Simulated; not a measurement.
**YSb: one contact scaled**

An exercise on one series of results from a longer session: the logs are not shown, and one member is left open.

The COD entry's cell or inner coordinates are ideal or old and differ from later refinements, so a difference from it is no clean test against experiment.

Method: DFT PBE, with the methods named in each step.

## The system as given

Symmetry: Fm-3m, No. 225, cubic system. The conventional cell has a = 6.190 Å, b = 6.190 Å, c = 6.190 Å, α = 90.00°, β = 90.00°, γ = 90.00°. Y (site symmetry m-3m) has 6 Sb at 3.10 Å in its first shell of neighbours. Around Sb (site symmetry m-3m) lie 6 Y at 3.10 Å.

Structure file:

```cif
data_structure
_symmetry_space_group_name_H-M 'P 1'
_symmetry_Int_Tables_number 1
_cell_length_a 4.3770
_cell_length_b 4.3770
_cell_length_c 4.3770
_cell_angle_alpha 60.000
_cell_angle_beta 60.000
_cell_angle_gamma 60.000
_cell_volume 59.29
loop_
_atom_site_label
_atom_site_type_symbol
_atom_site_fract_x
_atom_site_fract_y
_atom_site_fract_z
_atom_site_occupancy
Y1 Y 0.50000 0.50000 0.50000 1
Sb1 Sb 0.00000 0.00000 0.00000 1
```

Atoms are numbered in the order of the input: Y1, Sb2.

The first run:

input.yaml reads:

```yaml
crystal:
  lattice:
    - [0.0, 3.095, 3.095]
    - [3.095, 0.0, 3.095]
    - [3.095, 3.095, 0.0]
  atoms:
    - { symbol: "Y", position: [0.5, 0.5, 0.5] }
    - { symbol: Sb, position: [0.0, 0.0, 0.0] }
kpoints:
  mp_grid: { grid: [8, 8, 8] }
scf:
  occupations: { method: fermi_dirac, width: 0.05 }
hamiltonian:
  xc: pbe
  pseudopotentials: { kind: all_electron, lapw: { basis_error: 0.001 } }
output:
  forces: true
  stress: true
  eigenvalues: true
  populations: true
```

The run is started by

```
> dft run input.yaml --threads 1 --pin off --max-ram 2048MiB --backend cpu --events-out ev --progress --plain --runs-dir out
```

Among the steps run: The bond as given, LAPW; Shortest bond scaled by 1, crystal datasets; Shortest bond scaled by 1.1, LAPW; Shortest bond scaled by 0.7, LAPW; Shortest bond scaled by 0.7, norm-conserving; Shortest bond scaled by 0.64, LAPW; Shortest bond scaled by 0.58, LAPW; Shortest bond scaled by 0.58, norm-conserving.

One of the session's tables, all rows but one given; the rest of the session is left out.

```
          method  length (Å)  force along the bond (eV/Å)  pressure (GPa)  largest force (eV/Å)
            LAPW       1.795                            ?               ?                     ?
            LAPW       1.981                       30.150           48.15                30.150
            LAPW       2.167                       17.176           28.96                17.176
            LAPW       3.095                        0.000            0.45                 0.000
            LAPW       3.405                       -1.831            2.66                 1.831
             PAW       1.795                       52.822           78.50                52.822
             PAW       1.981                       30.373           48.54                30.373
             PAW       2.167                       17.225           29.05                17.225
             PAW       3.095                        0.000            0.45                 0.000
             PAW       3.405                       -1.831            2.66                 1.831
crystal datasets       3.095                        0.000            0.45                 0.000
 norm-conserving       1.795                       52.195           77.49                52.195
 norm-conserving       2.167                       17.227           29.06                17.227
```

Estimate the missing values for LAPW, 1.795.

**Answer.** force along the bond (eV/Å): 51.993; pressure (GPa): 77.19; largest force (eV/Å): 51.993. In the column «force along the bond (eV/Å)» it lies between PAW, 1.981 (30.373) and norm-conserving, 1.795 (52.195).

Limits of these values: Rows by PAW come from runs of the same series that aren't printed here. Warnings in the runs' records: gradients without spin orbit, crystal datasets made.

Cost: 13 timed runs behind this (inputs of 2 atoms) needed 2.5 s to 5 min of wall time each (median 10 s), on one thread of Arm Neoverse V1. The hosts were shared, so the times are rough. The program was a development build.
